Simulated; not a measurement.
Geometry optimisation: input, command and trajectory.

```yaml
crystal:
  lattice:
    - [6.3194333884, -10.9455797038, 0.0]
    - [6.3194333884, 10.9455797038, 0.0]
    - [0.0, 0.0, 16.939467192]
  atoms:
    - { symbol: Re, position: [0.6666666667, 0.0833333333, 0.0], spin: 2.0 }
    - { symbol: W, position: [0.4157749158, 0.0823858207, 0.0] }
    - { symbol: W, position: [0.1668005658, 0.0836011316, 0.0] }
    - { symbol: W, position: [0.9166109049, 0.0823858207, 0.0] }
    - { symbol: W, position: [0.6676141793, 0.3342250842, 0.0] }
    - { symbol: W, position: [0.416665129, 0.333334871, 0.0] }
    - { symbol: W, position: [0.166669742, 0.333334871, 0.0] }
    - { symbol: W, position: [0.9166109049, 0.3342250842, 0.0] }
    - { symbol: W, position: [0.6663988684, 0.5831994342, 0.0] }
    - { symbol: W, position: [0.416665129, 0.583330258, 0.0] }
    - { symbol: W, position: [0.1668005658, 0.5831994342, 0.0] }
    - { symbol: W, position: [0.9164789122, 0.5829578243, 0.0] }
    - { symbol: W, position: [0.6676141793, 0.8333890951, 0.0] }
    - { symbol: W, position: [0.4157749158, 0.8333890951, 0.0] }
    - { symbol: W, position: [0.1670421757, 0.8335210878, 0.0] }
    - { symbol: W, position: [0.9164789122, 0.8335210878, 0.0] }
    - { symbol: S, position: [0.83187191, 0.165935955, 0.9076579496] }
    - { symbol: S, position: [0.584064045, 0.165935955, 0.9076579496] }
    - { symbol: S, position: [0.3335679146, 0.1667622444, 0.9069308368] }
    - { symbol: S, position: [0.0831943299, 0.1667622444, 0.9069308368] }
    - { symbol: S, position: [0.8334353969, 0.4168707938, 0.9066873531] }
    - { symbol: S, position: [0.5832377556, 0.4164320854, 0.9069308368] }
    - { symbol: S, position: [0.3333333333, 0.4166666667, 0.9070274173] }
    - { symbol: S, position: [0.0831943299, 0.4164320854, 0.9069308368] }
    - { symbol: S, position: [0.8334168974, 0.6667084487, 0.9070110145] }
    - { symbol: S, position: [0.5832377556, 0.6668056701, 0.9069308368] }
    - { symbol: S, position: [0.3335679146, 0.6668056701, 0.9069308368] }
    - { symbol: S, position: [0.0832915513, 0.6667084487, 0.9070110145] }
    - { symbol: S, position: [0.8334353969, 0.9165646031, 0.9066873531] }
    - { symbol: S, position: [0.584064045, 0.91812809, 0.9076579496] }
    - { symbol: S, position: [0.3331292062, 0.9165646031, 0.9066873531] }
    - { symbol: S, position: [0.0832915513, 0.9165831026, 0.9070110145] }
    - { symbol: S, position: [0.83187191, 0.165935955, 0.0923420504] }
    - { symbol: S, position: [0.584064045, 0.165935955, 0.0923420504] }
    - { symbol: S, position: [0.3335679146, 0.1667622444, 0.0930691632] }
    - { symbol: S, position: [0.0831943299, 0.1667622444, 0.0930691632] }
    - { symbol: S, position: [0.8334353969, 0.4168707938, 0.0933126469] }
    - { symbol: S, position: [0.5832377556, 0.4164320854, 0.0930691632] }
    - { symbol: S, position: [0.3333333333, 0.4166666667, 0.0929725827] }
    - { symbol: S, position: [0.0831943299, 0.4164320854, 0.0930691632] }
    - { symbol: S, position: [0.8334168974, 0.6667084487, 0.0929889855] }
    - { symbol: S, position: [0.5832377556, 0.6668056701, 0.0930691632] }
    - { symbol: S, position: [0.3335679146, 0.6668056701, 0.0930691632] }
    - { symbol: S, position: [0.0832915513, 0.6667084487, 0.0929889855] }
    - { symbol: S, position: [0.8334353969, 0.9165646031, 0.0933126469] }
    - { symbol: S, position: [0.584064045, 0.91812809, 0.0923420504] }
    - { symbol: S, position: [0.3331292062, 0.9165646031, 0.0933126469] }
    - { symbol: S, position: [0.0832915513, 0.9165831026, 0.0929889855] }
  host:
    lattice:
      - [3.1597166942, 0.0, 0.0]
      - [-1.5798583471, 2.7363949259, 0.0]
      - [0.0, 0.0, 16.939467192]
    atoms:
      - { symbol: W, position: [0.3333333333, 0.6666666667, 0.0] }
      - { symbol: S, position: [0.6666666667, 0.3333333333, 0.9069626205] }
      - { symbol: S, position: [0.6666666667, 0.3333333333, 0.0930373795] }
total_charge: 1
basis:
  ecutwfc: 420
  xc_grid: 2
kpoints:
  mp_grid: { grid: [2, 2, 2], shift: [0.0, 0.0, 0.0] }
hamiltonian:
  xc: pbe
  dispersion: d3bj
scf:
  occupations: { method: gaussian, width: 0.01 }
output:
  forces: true
  stress: false
  eigenvalues: true
  populations: true
  charged_corrections:
    defect_position: [0.66666667, 0.08333333, 0.0]
    epsilon: [[5.6101, 0.0, 0.0], [0.0, 5.6101, 0.0], [0.0, 0.0, 1.4325]]
  write_density: true
  write_potential: true
  elf: true
  volumetric_format: npy
magnetization:
  spin_polarized: true
relax:
  adjacent_minimum: "off"
  f_tol: 0.025
  max_steps: 45
```

```bash
dft run input.yaml --threads 4 --pin off --max-ram 10240MiB --backend cpu --events-out ev --progress --plain --runs-dir out
```

These are results of DFT PBE+D3(BJ), scalar-relativistic, plane waves, PAW, not measurements.

The cell holds a point defect: Re on a W site (c), charge +1.

Of 4 frames 4 are shown, positions in Å and forces in eV/Å; the SCF threshold varies from step to step. The mark taken_back stands on steps that the optimiser undid.

```xyz
48
Lattice="6.3194 -10.9456 0.0000 6.3194 10.9456 0.0000 0.0000 0.0000 16.9395" Properties=species:S:1:pos:R:3:forces:R:3 pbc="T T T" step=1 free_energy_over_end_meV_per_atom=0.31
Re    4.7396   -6.3849    0.0000    0.0000    0.0000    0.0000
W     3.1481   -3.6491    0.0000    0.3290   -0.0359    0.0000
W     1.5824   -0.9107    0.0000   -0.1010   -0.0583    0.0000
W     6.3131   -9.1311    0.0000    0.1334    0.3029    0.0000
W     6.3311   -3.6491    0.0000   -0.3290   -0.0359    0.0000
W     4.7396   -0.9121    0.0000    0.0000   -0.0680    0.0000
W     3.1597    1.8242    0.0000   -0.0589    0.0340    0.0000
W     7.9046   -6.3746    0.0000   -0.1956   -0.2670    0.0000
W     7.8968   -0.9107    0.0000    0.1010   -0.0583    0.0000
W     6.3194    1.8242    0.0000    0.0589    0.0340    0.0000
W     4.7396    4.5577    0.0000    0.0000    0.1166    0.0000
W     9.4756   -3.6506    0.0000    0.0965    0.0557    0.0000
W     9.4855    1.8145    0.0000   -0.1334    0.3029    0.0000
W     7.8940    4.5710    0.0000    0.1956   -0.2670    0.0000
W     6.3230    7.2950    0.0000   -0.0965    0.0557    0.0000
W    11.0590   -0.9080    0.0000    0.0000   -0.1114    0.0000
S     6.3056   -7.2891   15.3752    0.0329   -0.0190    0.0890
S     4.7396   -4.5767   15.3752    0.0000    0.0380    0.0890
S     3.1618   -1.8258   15.3629   -0.0229    0.0115   -0.0184
S     1.5796    0.9147   15.3629   -0.0015   -0.0256   -0.0184
S     7.9012   -4.5595   15.3588    0.0155    0.0090   -0.0593
S     6.3173   -1.8258   15.3629    0.0229    0.0115   -0.0184
S     4.7396    0.9121   15.3646    0.0000    0.0000   -0.0444
S     3.1574    3.6475   15.3629    0.0214    0.0141   -0.0184
S     9.4799   -1.8247   15.3643   -0.0262    0.0151   -0.0141
S     7.8996    0.9147   15.3629    0.0015   -0.0256   -0.0184
S     6.3218    3.6475   15.3629   -0.0214    0.0141   -0.0184
S     4.7396    6.3858   15.3643    0.0000   -0.0303   -0.0141
S    11.0590    0.9099   15.3588    0.0000   -0.0179   -0.0593
S     9.4930    3.6565   15.3752   -0.0329   -0.0190    0.0890
S     7.8974    6.3860   15.3588   -0.0155    0.0090   -0.0593
S     6.3186    9.1209   15.3643    0.0262    0.0151   -0.0141
S     6.3056   -7.2891    1.5642    0.0329   -0.0190   -0.0890
S     4.7396   -4.5767    1.5642    0.0000    0.0380   -0.0890
S     3.1618   -1.8258    1.5765   -0.0229    0.0115    0.0184
S     1.5796    0.9147    1.5765   -0.0015   -0.0256    0.0184
S     7.9012   -4.5595    1.5807    0.0155    0.0090    0.0593
S     6.3173   -1.8258    1.5765    0.0229    0.0115    0.0184
S     4.7396    0.9121    1.5749    0.0000    0.0000    0.0444
S     3.1574    3.6475    1.5765    0.0214    0.0141    0.0184
S     9.4799   -1.8247    1.5752   -0.0262    0.0151    0.0141
S     7.8996    0.9147    1.5765    0.0015   -0.0256    0.0184
S     6.3218    3.6475    1.5765   -0.0214    0.0141    0.0184
S     4.7396    6.3858    1.5752    0.0000   -0.0303    0.0141
S    11.0590    0.9099    1.5807    0.0000   -0.0179    0.0593
S     9.4930    3.6565    1.5642   -0.0329   -0.0190   -0.0890
S     7.8974    6.3860    1.5807   -0.0155    0.0090    0.0593
S     6.3186    9.1209    1.5752    0.0262    0.0151    0.0141
48
Lattice="6.3194 -10.9456 0.0000 6.3194 10.9456 0.0000 0.0000 0.0000 16.9395" Properties=species:S:1:pos:R:3:forces:R:3 pbc="T T T" step=2 free_energy_over_end_meV_per_atom=0.37 taken_back
Re    4.7396   -6.3849    0.0000    0.0000    0.0000    0.0000
W     3.1759   -3.6526    0.0000   -0.2534   -0.0240    0.0000
W     1.5699   -0.9179    0.0000    0.0715    0.0413    0.0000
W     6.3240   -9.1053    0.0000   -0.1475   -0.2074    0.0000
W     6.3033   -3.6526    0.0000    0.2534   -0.0240    0.0000
W     4.7396   -0.9189    0.0000    0.0000    0.1389    0.0000
W     3.1539    1.8276    0.0000    0.1203   -0.0694    0.0000
W     7.8877   -6.3969    0.0000    0.1059    0.2315    0.0000
W     7.9093   -0.9179    0.0000   -0.0715    0.0413    0.0000
W     6.3253    1.8276    0.0000   -0.1203   -0.0694    0.0000
W     4.7396    4.5722    0.0000    0.0000   -0.0826    0.0000
W     9.4824   -3.6467    0.0000   -0.0590   -0.0340    0.0000
W     9.4746    1.8403    0.0000    0.1475   -0.2074    0.0000
W     7.9109    4.5487    0.0000   -0.1059    0.2315    0.0000
W     6.3162    7.2989    0.0000    0.0590   -0.0340    0.0000
W    11.0590   -0.9159    0.0000    0.0000    0.0681    0.0000
S     6.2984   -7.2849   15.3669    0.0518   -0.0299    0.0210
S     4.7396   -4.5849   15.3669    0.0000    0.0598    0.0210
S     3.1566   -1.8268   15.3636    0.0348   -0.0030   -0.0025
S     1.5761    0.9107   15.3636    0.0148    0.0317   -0.0025
S     7.8938   -4.5638   15.3700   -0.0012   -0.0007   -0.0401
S     6.3226   -1.8268   15.3636   -0.0348   -0.0030   -0.0025
S     4.7396    0.9121   15.3673    0.0000    0.0000   -0.0098
S     3.1591    3.6525   15.3636   -0.0200   -0.0287   -0.0025
S     9.4831   -1.8266   15.3565   -0.0078    0.0045    0.0437
S     7.9030    0.9107   15.3636   -0.0148    0.0317   -0.0025
S     6.3200    3.6525   15.3636    0.0200   -0.0287   -0.0025
S     4.7396    6.3895   15.3565    0.0000   -0.0090    0.0437
S    11.0590    0.9185   15.3700    0.0000    0.0014   -0.0401
S     9.5002    3.6607   15.3669   -0.0518   -0.0299    0.0210
S     7.9048    6.3818   15.3700    0.0012   -0.0007   -0.0401
S     6.3155    9.1190   15.3565    0.0078    0.0045    0.0437
S     6.2984   -7.2849    1.5726    0.0518   -0.0299   -0.0210
S     4.7396   -4.5849    1.5726    0.0000    0.0598   -0.0210
S     3.1566   -1.8268    1.5759    0.0348   -0.0030    0.0025
S     1.5761    0.9107    1.5759    0.0148    0.0317    0.0025
S     7.8938   -4.5638    1.5695   -0.0012   -0.0007    0.0401
S     6.3226   -1.8268    1.5759   -0.0348   -0.0030    0.0025
S     4.7396    0.9121    1.5722    0.0000    0.0000    0.0098
S     3.1591    3.6525    1.5759   -0.0200   -0.0287    0.0025
S     9.4831   -1.8266    1.5830   -0.0078    0.0045   -0.0437
S     7.9030    0.9107    1.5759   -0.0148    0.0317    0.0025
S     6.3200    3.6525    1.5759    0.0200   -0.0287    0.0025
S     4.7396    6.3895    1.5830    0.0000   -0.0090   -0.0437
S    11.0590    0.9185    1.5695    0.0000    0.0014    0.0401
S     9.5002    3.6607    1.5726   -0.0518   -0.0299   -0.0210
S     7.9048    6.3818    1.5695    0.0012   -0.0007    0.0401
S     6.3155    9.1190    1.5830    0.0078    0.0045   -0.0437
48
Lattice="6.3194 -10.9456 0.0000 6.3194 10.9456 0.0000 0.0000 0.0000 16.9395" Properties=species:S:1:pos:R:3:forces:R:3 pbc="T T T" step=3 free_energy_over_end_meV_per_atom=0.02
Re    4.7396   -6.3849    0.0000    0.0000    0.0000    0.0000
W     3.1614   -3.6501    0.0000   -0.0344    0.0096    0.0000
W     1.5770   -0.9138    0.0000    0.0028    0.0016    0.0000
W     6.3189   -9.1190    0.0000   -0.0089   -0.0346    0.0000
W     6.3177   -3.6501    0.0000    0.0344    0.0096    0.0000
W     4.7396   -0.9137    0.0000    0.0000    0.0274    0.0000
W     3.1584    1.8250    0.0000    0.0237   -0.0137    0.0000
W     7.8970   -6.3856    0.0000    0.0255    0.0250    0.0000
W     7.9021   -0.9138    0.0000   -0.0028    0.0016    0.0000
W     6.3208    1.8250    0.0000   -0.0237   -0.0137    0.0000
W     4.7396    4.5639    0.0000    0.0000   -0.0032    0.0000
W     9.4777   -3.6493    0.0000    0.0219    0.0127    0.0000
W     9.4797    1.8265    0.0000    0.0089   -0.0346    0.0000
W     7.9015    4.5600    0.0000   -0.0255    0.0250    0.0000
W     6.3209    7.2962    0.0000   -0.0219    0.0127    0.0000
W    11.0590   -0.9105    0.0000    0.0000   -0.0253    0.0000
S     6.3074   -7.2901   15.3773   -0.0264    0.0152   -0.0453
S     4.7396   -4.5746   15.3773    0.0000   -0.0305   -0.0453
S     3.1600   -1.8250   15.3620    0.0006   -0.0017    0.0111
S     1.5794    0.9128   15.3620   -0.0012    0.0014    0.0111
S     7.8979   -4.5615   15.3597   -0.0029   -0.0016    0.0222
S     6.3191   -1.8250   15.3620   -0.0006   -0.0017    0.0111
S     4.7396    0.9121   15.3622    0.0000    0.0000    0.0223
S     3.1589    3.6486   15.3620   -0.0018    0.0003    0.0111
S     9.4798   -1.8246   15.3612    0.0046   -0.0026    0.0134
S     7.8998    0.9128   15.3620    0.0012    0.0014    0.0111
S     6.3202    3.6486   15.3620    0.0018    0.0003    0.0111
S     4.7396    6.3857   15.3612    0.0000    0.0053    0.0134
S    11.0590    0.9137   15.3597    0.0000    0.0033    0.0222
S     9.4912    3.6555   15.3773    0.0264    0.0152   -0.0453
S     7.9007    6.3841   15.3597    0.0029   -0.0016    0.0222
S     6.3188    9.1209   15.3612   -0.0046   -0.0026    0.0134
S     6.3074   -7.2901    1.5622   -0.0264    0.0152    0.0453
S     4.7396   -4.5746    1.5622    0.0000   -0.0305    0.0453
S     3.1600   -1.8250    1.5775    0.0006   -0.0017   -0.0111
S     1.5794    0.9128    1.5775   -0.0012    0.0014   -0.0111
S     7.8979   -4.5615    1.5797   -0.0029   -0.0016   -0.0222
S     6.3191   -1.8250    1.5775   -0.0006   -0.0017   -0.0111
S     4.7396    0.9121    1.5773    0.0000    0.0000   -0.0223
S     3.1589    3.6486    1.5775   -0.0018    0.0003   -0.0111
S     9.4798   -1.8246    1.5783    0.0046   -0.0026   -0.0134
S     7.8998    0.9128    1.5775    0.0012    0.0014   -0.0111
S     6.3202    3.6486    1.5775    0.0018    0.0003   -0.0111
S     4.7396    6.3857    1.5783    0.0000    0.0053   -0.0134
S    11.0590    0.9137    1.5797    0.0000    0.0033   -0.0222
S     9.4912    3.6555    1.5622    0.0264    0.0152    0.0453
S     7.9007    6.3841    1.5797    0.0029   -0.0016   -0.0222
S     6.3188    9.1209    1.5783   -0.0046   -0.0026   -0.0134
48
Lattice="6.3194 -10.9456 0.0000 6.3194 10.9456 0.0000 0.0000 0.0000 16.9395" Properties=species:S:1:pos:R:3:forces:R:3 pbc="T T T" step=4 free_energy_over_end_meV_per_atom=0.00
Re    4.7396   -6.3849    0.0000    0.0000    0.0000    0.0000
W     3.1616   -3.6511    0.0000   -0.0007    0.0063    0.0000
W     1.5769   -0.9138    0.0000   -0.0040   -0.0023    0.0000
W     6.3181   -9.1184    0.0000    0.0052   -0.0038    0.0000
W     6.3176   -3.6511    0.0000    0.0007    0.0063    0.0000
W     4.7396   -0.9129    0.0000    0.0000    0.0017    0.0000
W     3.1591    1.8246    0.0000    0.0015   -0.0009    0.0000
W     7.8962   -6.3852    0.0000    0.0058   -0.0026    0.0000
W     7.9022   -0.9138    0.0000    0.0040   -0.0023    0.0000
W     6.3201    1.8246    0.0000   -0.0015   -0.0009    0.0000
W     4.7396    4.5640    0.0000    0.0000    0.0046    0.0000
W     9.4788   -3.6487    0.0000   -0.0018   -0.0011    0.0000
W     9.4804    1.8271    0.0000   -0.0052   -0.0038    0.0000
W     7.9024    4.5603    0.0000   -0.0058   -0.0026    0.0000
W     6.3198    7.2969    0.0000    0.0018   -0.0011    0.0000
W    11.0590   -0.9118    0.0000    0.0000    0.0021    0.0000
S     6.3051   -7.2888   15.3744    0.0013   -0.0007    0.0005
S     4.7396   -4.5772   15.3744    0.0000    0.0015    0.0005
S     3.1602   -1.8254   15.3629   -0.0002   -0.0016    0.0003
S     1.5791    0.9131   15.3629   -0.0015    0.0007    0.0003
S     7.8982   -4.5613   15.3611    0.0010    0.0006    0.0021
S     6.3190   -1.8254   15.3629    0.0002   -0.0016    0.0003
S     4.7396    0.9121   15.3628    0.0000    0.0000   -0.0015
S     3.1585    3.6487   15.3629   -0.0013    0.0009    0.0003
S     9.4801   -1.8248   15.3616   -0.0022    0.0013   -0.0010
S     7.9000    0.9131   15.3629    0.0015    0.0007    0.0003
S     6.3206    3.6487   15.3629    0.0013    0.0009    0.0003
S     4.7396    6.3861   15.3616    0.0000   -0.0025   -0.0010
S    11.0590    0.9134   15.3611    0.0000   -0.0012    0.0021
S     9.4935    3.6568   15.3744   -0.0013   -0.0007    0.0005
S     7.9004    6.3843   15.3611   -0.0010    0.0006    0.0021
S     6.3184    9.1207   15.3616    0.0022    0.0013   -0.0010
S     6.3051   -7.2888    1.5651    0.0013   -0.0007   -0.0005
S     4.7396   -4.5772    1.5651    0.0000    0.0015   -0.0005
S     3.1602   -1.8254    1.5766   -0.0002   -0.0016   -0.0003
S     1.5791    0.9131    1.5766   -0.0015    0.0007   -0.0003
S     7.8982   -4.5613    1.5784    0.0010    0.0006   -0.0021
S     6.3190   -1.8254    1.5766    0.0002   -0.0016   -0.0003
S     4.7396    0.9121    1.5767    0.0000    0.0000    0.0015
S     3.1585    3.6487    1.5766   -0.0013    0.0009   -0.0003
S     9.4801   -1.8248    1.5779   -0.0022    0.0013    0.0010
S     7.9000    0.9131    1.5766    0.0015    0.0007   -0.0003
S     6.3206    3.6487    1.5766    0.0013    0.0009   -0.0003
S     4.7396    6.3861    1.5779    0.0000   -0.0025    0.0010
S    11.0590    0.9134    1.5784    0.0000   -0.0012   -0.0021
S     9.4935    3.6568    1.5651   -0.0013   -0.0007   -0.0005
S     7.9004    6.3843    1.5784   -0.0010    0.0006   -0.0021
S     6.3184    9.1207    1.5779    0.0022    0.0013    0.0010
```

The run took 5.4 min on 4 threads of Intel(R) Xeon(R) 6975P-C (Granite Rapids) (shared host), peak memory 8.2 GiB.

Spin-orbit coupling is left out, which matters for the bands of heavy elements.